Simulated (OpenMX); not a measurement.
GaAs:

```xyz
2
Lattice="2.6751 0.0000 0.0000 0.0000 5.2695 0.0000 0.0000 0.0000 2.8221" Properties=species:S:1:pos:R:3 pbc="T T T"
As    0.0000    0.0000    0.0017
Ga    0.0000    2.6347    1.8326
```

Measurements of this composition are mostly on another form, of space group No. 216.

Base run:

```yaml
Program: OpenMX 3.8.5
Functional: PBE
Dispersion: D4
Potentials_or_basis: OpenMX 2013 PBE set, As7.0-s3p2d2, Ga7.0-s3p2d2, grid cutoff 500 Ry
k_mesh: 7 × 5 × 7
Occupations: fermi-dirac, width 0.05 eV
Spin: no spin polarisation
```

Its results: band gap on the k mesh none (metal or under the smearing width); pressure -1.8 GPa; largest force 0.023 eV/Å.

Problem. After a change of settings the same cell gave: band gap on the k mesh none (metal or under the smearing width); pressure 1.7 GPa; largest force 0.027 eV/Å. Which change was it?
A. dispersion from D4 to D3(BJ)
B. dispersion from D4 to none
C. dispersion from D4 to D3

Solution. B.

Dispersion adds attraction, which lowers the pressure at fixed volume and, as a term added to the energy, leaves the levels alone.

Caveats: the basis of atomic orbitals isn't converged, which shifts pressures, moduli and gaps; pairwise dispersion overbinds metals, which lowers pressure and volume (some runs).

Wall time of the runs with 2 atoms in the input: PBE+D3 single point, 94 s; PBE+D4 single point, 95 s; PBE single point, 95 s; PBE+D3(BJ) single point, 95 s. They ran on one thread of Arm Neoverse V1. This isn't a like-for-like benchmark. The hosts were shared, so the times are rough.
